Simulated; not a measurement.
Does TiHgO3 in R-3c form from HgO and TiO2?

Plane-wave DFT with scalar-relativistic PAW potentials, cutoff 500 eV, Γ-centred meshes chosen by cell and gap, Gaussian smearing with energies taken to zero width. Every cell was relaxed (cell and atoms) in a run of its own, within the symmetry of its start. Functional: r2SCAN.

The ternary relaxed to R-3c, 10 atoms in the computed cell, a = 5.385 Å, c = 13.642 Å; sites (symmetry × multiplicity) Ti -3. × 6, Hg 32 × 6, O .2 × 18.

Total energies hold large constants for each element; a whole number of eV per atom of each element is taken off below, which cancels in a balanced reaction.

```csv
compound,lowest structure computed,structures tried,V (Å³/atom),gap on mesh (eV),"E (eV per formula unit, common shift removed)"
TiHgO3,R-3c,1,11.42,1.83,-10.5753
HgO,P3_121,3,16.78,1.74,-0.6041
TiO2,I4_1/amd,17,11.40,2.57,-10.3316
```

Balance the reaction and work out its energy at 0 K.

The balance is HgO + TiO2 → TiHgO3. ΔE = 0.360 eV per formula unit, 72 meV/atom, and the volume changes by -15.7 %. This form of the ternary lies above these binaries, so at 0 K it is at best metastable, by at least this much. The ternary is denser, so pressure favours it: ΔE/ΔV with rigid cells gives about 5 GPa, a scale only, since the binaries may first turn into denser forms of their own. Against the elements it is bound by 2.09 eV/atom, 29 times the size of this reaction energy: the binaries together are bound more strongly still, and stability is decided by the small difference. A lower form of a binary that wasn't tried would raise the value, and a lower form of the ternary would lower it. This functional puts HgO lowest in P3_121, which isn't its usual phase at room temperature.

Spin-orbit coupling is left out, which matters for the bands of heavy elements.

Time and hardware: 5 timed runs behind this took 15 to 88 s of wall time each (median 33 s), on 1 to 4 threads of Intel Xeon 6975P-C (Granite Rapids) or virtual AMD Turin (Zen 5), where recorded. Launch command of the longest: `dft run input.yaml --threads 1 --pin off --max-ram 2560MiB --backend cpu --events-out ev --progress --plain --runs-dir out`. Some hosts were shared, and the program was a development build.
